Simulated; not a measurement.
Input and command of a plane-wave DFT calculation:

```yaml
crystal:
  lattice:
    - [0.0, 2.8019144649, 5.8131320018]
    - [2.8019511872, 0.0, 5.8131320018]
    - [2.8019511872, 2.8019144649, 0.0]
  atoms:
    - { symbol: Sr, position: [0.0, 0.0, 0.0] }
    - { symbol: Fe, position: [0.75, 0.75, 0.75] }
    - { symbol: Fe, position: [0.25, 0.25, 0.25] }
    - { symbol: As, position: [0.352820468, 0.352820468, 0.647179532] }
    - { symbol: As, position: [0.647179532, 0.647179532, 0.352820468] }
basis:
  ecutwfc: 420
kpoints:
  mp_grid: { grid: [10, 10, 10] }
  band_path:
    path:
      - [[0.0, 0.0, 0.0], [0.49999672, 3.28e-06, 0.5], [0.74999672, 0.25000328, 0.5], [0.49999672, 0.50000328, 0.5], [0.0, 0.0, 0.0], [0.5, 0.5, 0.0], [0.72095654, 0.72096233, 0.44191887]]
      - [[0.27903691, 0.27904422, 0.55808113], [0.0, 0.0, 0.0]]
      - [[0.49999672, 3.28e-06, 0.5], [0.49999634, 0.05808479, 0.55808113]]
      - [[0.94191597, 0.5000029, 0.44191887], [0.5, 0.5, 0.0]]
    npoints: 14
hamiltonian:
  xc: lda
scf:
  occupations: { method: gaussian, width: 0.1 }
  n_extra_bands: 12
output:
  forces: true
  stress: true
  eigenvalues: true
  populations: true
  dos: { projected: true, de: 0.02, nscf_kmesh: { grid: [15, 15, 15] } }
  bader: true
  write_density: true
  write_potential: true
  elf: true
  volumetric_format: npy
```

```bash
dft run input.yaml --threads 2 --pin off --max-ram 5120MiB --backend cpu --events-out ev --progress --plain --runs-dir out
```

Processor: Arm Neoverse V2, 2 threads, on a host shared with other jobs.

Q: How long does it run, and how much memory does it take?

A: About 89 s on 2 threads of Arm Neoverse V2, with other jobs on the host, peak memory 1.4 GiB. It solves 48 bands at 171 k points (the mesh reduced by the symmetry that the task leaves, which can be less than the crystal's) with about 1799 plane waves, in 10 SCF iterations.
